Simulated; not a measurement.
Deforming YSe

```
CELL_PARAMETERS angstrom
0.00000 2.87500 2.87500
2.87500 0.00000 2.87500
2.87500 2.87500 0.00000
ATOMIC_POSITIONS crystal
Y 0.00000 0.00000 0.00000
Se 0.50000 0.50000 0.50000
```

Atoms are numbered in the order listed.

Conventional cell: a = 5.750 Å, b = 5.750 Å, c = 5.750 Å, α = 90.00°, β = 90.00°, γ = 90.00°. Around Y (atom 1) lie 6 Se at 2.88 Å. Se (atom 2) has 6 Y at 2.88 Å as nearest neighbours.

The cell is COD entry 1527462, as deposited and not checked against the literature; nothing was relaxed.

Spin polarisation is left out, and whether a magnetic state lies lower isn't shown here.

All numbers below come from an electronic-structure code, DFT, PBE, PAW with the program's default frozen-core files, scalar-relativistic.

Sampling and basis: a Γ-centred 7×7×7 k mesh, Fermi–Dirac smearing of 0.03 eV, cutoff 420 eV, no spin polarisation.

The unchanged cell is at 0.89 GPa, so energy changes include a term −P ΔV where the volume moves.

In a metal, stresses and small energies carry noise from the k mesh.

x, y and z are the Cartesian axes of the cell as listed; fractional coordinates follow a strain, and an engineering shear is twice the off-diagonal strain component.

**Question.** With this change (equal xy, yz and zx engineering shear strains of -3 %), what becomes of the energy and stress?

**Answer.** Energy change +2.5 meV/atom; stress change (xx, yy, zz, yz, xz, xy) 0.03, 0.03, 0.03, 0.48, 0.48, 0.48 GPa, compression positive.

**Question.** With this change (x and y strained by +1.5 %, z held), what becomes of the energy and stress?

**Answer.** Energy change +3.1 meV/atom; stress change (xx, yy, zz, yz, xz, xy) -3.05, -3.05, -0.65, 0.00, 0.00, 0.00 GPa, compression positive.

**Question.** With this change (atom 2 (Se) moved by (0.0462, 0.0462, 0.0462) Å), what becomes of the energy and stress and forces?

**Answer.** Energy change +10.3 meV/atom; stress change (xx, yy, zz, yz, xz, xy) 0.22, 0.22, 0.22, -0.07, -0.07, -0.07 GPa, compression positive; change of the force on Se2 (-0.295, -0.295, -0.295) eV/Å.

**Question.** What force constant does this one finite step give for Se2 along its displacement (all its periodic images move with it)?

**Answer.** k = −ΔF·u/|u|² = 6.39 eV/Å², so the force pulls the atom back.

Cost: 4 timed runs behind this (inputs of 2 atoms) took 3 to 14 s of wall time each, on one thread (processor not recorded). The program was a development build.
